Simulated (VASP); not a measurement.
A run of VASP 6.6.1 is set up as follows.

Contents of INCAR:

```
PREC = Accurate ; ENCUT = 600
EDIFF = 1E-6 ; ISMEAR = 0
SIGMA = 0.03 ; LREAL = False
LASPH = True ; NELM = 80
ALGO = Normal ; ISIF = 3
LWAVE = False ; LCHARG = False
GGA = PE ; IBRION = 2
NSW = 90 ; EDIFFG = -0.01
LATTICE_CONSTRAINTS = .TRUE. .TRUE. .FALSE.
```

File KPOINTS:

```
regular mesh
0
Gamma
  12 12 1
```

Contents of POSCAR:

```
MoSe2
1.0
    3.2880000000      0.0000000000      0.0000000000
   -1.6440000000      2.8474915300      0.0000000000
    0.0000000000      0.0000000000     21.2250000000
Se Mo
2 1
Direct
    0.3333333300      0.6666666700      0.4240282700
    0.3333333300      0.6666666700      0.5759717300
    0.6666666700      0.3333333300      0.5000000000
```

Potentials or basis: VASP PAW PBE potentials, release 64 (Se, Mo_sv).

The run is started by

```console
$ cat potpaw_PBE.64/Se/POTCAR potpaw_PBE.64/Mo_sv/POTCAR > POTCAR
$ mpirun -np 1 vasp_std > vasp.out
```

What does it give for the relaxed cell?

a = 3.320 Å, b = 3.320 Å, c = 21.225 Å, α = 90.00°, β = 90.00°, γ = 120.00°.

Predict the space group after relaxing (to 0.05 Å).

P-6m2 (No. 187).

The path:
| step | energy change (eV) | largest force (eV/Å) | pressure (GPa) | volume (Å³) |
| --- | --- | --- | --- | --- |
| 1 | 0.0000 | 1.2372 | 2.30 | 198.72 |
| 2 | -0.0230 | 0.4696 | -1.66 | 213.65 |
| 3 | -0.0806 | 0.2585 | -0.01 | 206.54 |
| 4 | -0.0890 | 0.1262 | 0.00 | 204.53 |
| 5 | -0.0916 | 0.0135 | 0.01 | 202.78 |
| 6 | -0.0916 | 0.0057 | 0.01 | 202.66 |

PBE usually gives volumes a little too large and moduli too small. Zero-point motion and thermal expansion aren't in these numbers.

Timing: the PBE cell relaxation behind this (3 atoms in its input) took 7.7 min of wall time on one MPI rank of AMD EPYC 7R13 (Zen 3). The host was shared with other jobs.
